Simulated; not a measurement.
TiO₂ (I4_1/amd), ideal shear of a crystal plane

Level of theory: DFT PBE, scalar-relativistic, plane waves, PAW. Cutoff 420 eV, Γ-centred 7×7×3 k-points, Gaussian smearing of 0.05 eV. No spin polarisation. Energies are free energies at this smearing, counted from the undisturbed cell; pressure is positive in compression.

The starting cell (relaxed at this level):

```
CELL_PARAMETERS angstrom
-3.79922 0.00000 0.00000
0.00000 -3.79922 0.00000
0.00000 0.00000 9.69690
ATOMIC_POSITIONS crystal
Ti 0.00000 0.00000 0.62500
Ti 0.50000 0.50000 0.12500
Ti 0.50000 0.00000 0.37500
Ti 0.00000 0.50000 0.87500
O 0.00000 0.00000 0.83151
O 0.50000 0.50000 0.33151
O 0.50000 0.00000 0.58151
O 0.00000 0.50000 0.08151
O 0.50000 0.00000 0.16849
O 0.00000 0.50000 0.66849
O 0.00000 0.00000 0.41849
O 0.50000 0.50000 0.91849
```

The cut lies on the cell's a–b face, a (0 0 1) plane (indices in the standard cell, whose axes needn't be the Cartesian ones shown) of area 14.43 Å², between layers 1.58 Å apart. Vector c is tilted by f times 1·a + 0·b (length 3.799 Å) with the atoms' Cartesian places fixed: one unrelaxed fault a cell. The traction is dγ/du, the slope of γ against the slip u in Å. Some rows repeat others by symmetry and weren't run.

| f | γ (mJ/m²) | traction (GPa) |
| --- | --- | --- |
| 0.0000 | 0 | 0.0 |
| 0.1000 | 727 | 37.9 |
| 0.2000 | 2739 | 64.0 |
| 0.3000 | 5215 | 63.4 |
| 0.4000 | 7316 | 45.6 |
| 0.5000 | 8478 | 0.0 |
| 0.6000 | 7316 | -45.6 |
| 0.7000 | 5215 | -63.4 |
| 0.8000 | 2739 | -64.0 |
| 0.9000 | 727 | -37.9 |

**Question.** Read off the first barrier and the stress needed to climb it, and compare with Frenkel's sinusoid.

**Answer.** The first sampled maximum lies at f = 0.500, a slip of 1.90 Å, with γ ≈ 8478 mJ/m², which stands in for the unstable fault energy γ_us, and the steepest sampled slope before it is 64.0 GPa. A sinusoid γ = γ_us sin²(πu/λ) with its maximum there has λ = 3.80 Å and a largest slope πγ_us/λ = 70.1 GPa (1 mJ/m² per Å = 0.01 GPa).

**Question.** Is there a metastable fault on this line?

**Answer.** Apart from points where γ returns to about zero, no local minimum shows among the samples, so at this sampling the line offers no fault for a dislocation to split on; a fault can still lie off the line.

The cut is rigid; relaxing the faces lowers these energies and usually the stresses.

The gap closes along the scan, which can put kinks into the curve.

Cost: 6 runs of about 2.5 core-minutes in all, on Arm Neoverse V2 (shared hosts).